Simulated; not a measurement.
## SrPd: levels along high-symmetry lines

```
Sr Pd
1.0
     2.12616   -5.66968    0.00000
     2.12616    5.66968    0.00000
     0.00000    0.00000    4.52184
Sr Pd
2 2
Direct
  0.86069 0.13931 0.75000
  0.13931 0.86069 0.25000
  0.57059 0.42941 0.75000
  0.42941 0.57059 0.25000
```

Atoms are numbered in the order listed.

Structure from Materials Project entry mp-999143 (possibly hypothetical), not relaxed further.

Spin polarisation is left out, and whether a magnetic state lies lower isn't shown here.

Theory: DFT, r2SCAN, all-electron LAPW, scalar-relativistic.

The runs use a Γ-centred 9×9×8 k mesh, Fermi–Dirac smearing of 0.08 eV, basis error target 1 meV/atom, no spin polarisation.

Points in fractions of the reciprocal vectors of this cell: Γ (0, 0, 0), Y (-0.5, 0.5, 0), C0 (-0.285, 0.715, 0), Σ0 (0.285, 0.285, 0), Z (0, 0, 0.5), A0 (0.285, 0.285, 0.5), E0 (-0.285, 0.715, 0.5), T (-0.5, 0.5, 0.5). The path joins them by straight lines in the order Γ–Y–C0–Σ0–Γ–Z–A0–E0–T; legs that retrace an earlier one aren't tabulated. Energies are in eV from the Fermi level.

Q: List the levels at A0 between -20 and 6 eV.

A: -18.08 (×2), -17.96 (×2), -17.85 (×2), -3.20 (×2), -3.00 (×2), -2.24 (×2), -1.87 (×2), -1.69 (×2), -0.60 (×2), 1.11 (×2), 1.79 (×2), 2.83 (×2).

Q: List the levels at Γ between -20 and 6 eV.

A: -18.12, -18.01, -17.89, -17.83, -17.82, -17.81, -4.68, -3.28, -3.12, -3.11, -2.94, -2.56, -2.45, -1.93, -1.76, -1.67, -1.38, -0.47, 1.85, 2.68, 3.19, 3.38, 3.92, 3.95, 3.98, 5.55, 5.98.

Q: List the levels at C0 between -20 and 6 eV.

A: -18.11, -18.00, -17.94, -17.94, -17.89, -17.84, -3.31, -3.08, -2.99, -2.89, -2.69, -2.44, -2.05, -1.68, -1.65, -1.55, -1.33, -0.53, -0.25, 1.72, 1.82, 2.53, 4.11, 4.45, 5.04, 5.38.

Q: What is the band gap?

A: None at this level of theory (metallic, semimetallic, or a small gap that the functional closes).

Time and hardware: the run behind this (4 atoms in its input) took 5.9 min of wall time on one thread (processor not recorded). The program was a development build.
